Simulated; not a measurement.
Level of theory: DFT PBE, scalar-relativistic, plane waves, PAW. All cells share a 420 eV cutoff and Γ-centred k meshes spaced at most about 0.3 Å⁻¹ (about 0.25 or finer for metals, 2π included). Collinear spin in cells that started with moments and kept them past the coarse steps, no spin elsewhere.

These are static total energies at zero pressure.

Two forms of FeBiO₃ were relaxed alike.

A. (site moments Fe 3.5 μB)

```
Fe Bi O
1.0
     4.23422    0.00000    0.00000
     0.00000    4.23422    0.00000
     0.00000    0.00000    4.23422
Fe Bi O
1 1 3
Direct
  0.50000 0.50000 0.50000
  0.00000 0.00000 0.00000
  0.50000 0.00000 0.00000
  0.00000 0.50000 0.00000
  0.00000 0.00000 0.50000
```

B. (site moments Fe 2.5 μB)

```
Fe Bi O
1.0
     3.85672    0.00000    0.00000
     0.00000    3.85672    0.00000
     0.00000    0.00000    3.85672
Fe Bi O
1 1 3
Direct
  0.50000 0.50000 0.50000
  0.00000 0.00000 0.00000
  0.50000 0.50000 0.00000
  0.00000 0.50000 0.50000
  0.50000 0.00000 0.50000
```

Question: Which would you expect to be lower, and how large is the difference?

Answer: B is lower, by 0.93 eV/atom. A has the cubic perovskite type, space group Pm-3m (No. 221), 15.2 Å³/atom and no gap on its mesh; B has the cubic perovskite type, space group Pm-3m (No. 221), 11.5 Å³/atom and no gap. Counting O atoms around Bi and Fe (those within 1.25 times the shortest such distance or 1.15 times the sum of covalent radii; the shortest distance is added where it is long for a bond), A has Fe 12 from 3.0 Å, Bi 6 and B has Fe 6, Bi 12 from 2.7 Å. The denser one is the lower, and pressure would at first widen the difference. Origin: A was invented; B is a cell as deposited in COD, relaxed. A third cell relaxed alike, in P4mm (a Materials Project cell), lies 126 meV/atom below the lower of the two. The part of the Crystallography Open Database at hand lists FeBiO3 in space groups No. 1, 161, 166; no cell shown has one of them.

Spin–orbit coupling, which can matter for Bi, is left out. In such compounds of Fe a zero gap at this level may well be an artefact, since no Hubbard U is applied. The magnetic state reached may not be the lowest. Cells relaxed within their symmetry can be saddle points. Some candidate types were left out of the draw beforehand, so a known form may be missing.

Timing: 3 of the runs behind this (PBE cell relaxation; inputs of 5 atoms) took 57 s to 4.7 min of wall time each, on one thread of Arm Neoverse V2. Launch command: `dft run input.yaml --threads 1 --pin off --max-ram 2560MiB --backend cpu --events-out ev --progress --plain --runs-dir out`. The hosts were shared with other jobs. The program was a development build.
